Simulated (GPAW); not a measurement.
Ir:

```xyz
1
Lattice="0.0000 1.9156 1.9156 1.9156 0.0000 1.9156 1.9156 1.9156 0.0000" Properties=species:S:1:pos:R:3 pbc="T T T"
Ir    0.0000    0.0000    0.0000
```

```yaml
Program: GPAW 26.7.0
Task: relaxation of cell and atoms
Functional: PBEsol
Dispersion: D3
Potentials_or_basis: PAW data sets generated in the run's folder for this functional
Cutoff: 600 eV
Basis: pw
k_mesh: 12 × 12 × 12
Occupations: fermi-dirac, width 0.05 eV
Spin: no spin polarisation
```

At the start: pressure -10.2 GPa; volume 14.06 Å³/atom.

Q: How do energy, volume and symmetry change on relaxing?

A: Over 3 steps the energy falls by 11.7 meV/atom and the volume is 13.70 Å³/atom (-2.6 %); space group Fm-3m (No. 225, to 0.05 Å).

Step by step:
```
step  energy change (eV)  largest force (eV/Å)  pressure (GPa)  volume (Å³)
   1              0.0000                0.0000          -10.18        14.06
   2             -0.0092                0.0000            4.96        13.53
   3             -0.0117                0.0000           -0.19        13.70
```

Final structure:
```
Ir
1.0
     0.00000    1.89902    1.89902
     1.89902    0.00000    1.89902
     1.89902    1.89902    0.00000
Ir
1
Direct
  0.00000 0.00000 0.00000
```

Caveat: the real-space grid changes only in steps as the cell moves; pairwise dispersion overbinds metals, which lowers pressure and volume.

The PBEsol+D3 cell relaxation behind this needed 30 s on one thread of Arm Neoverse V1. The host was shared with other jobs.
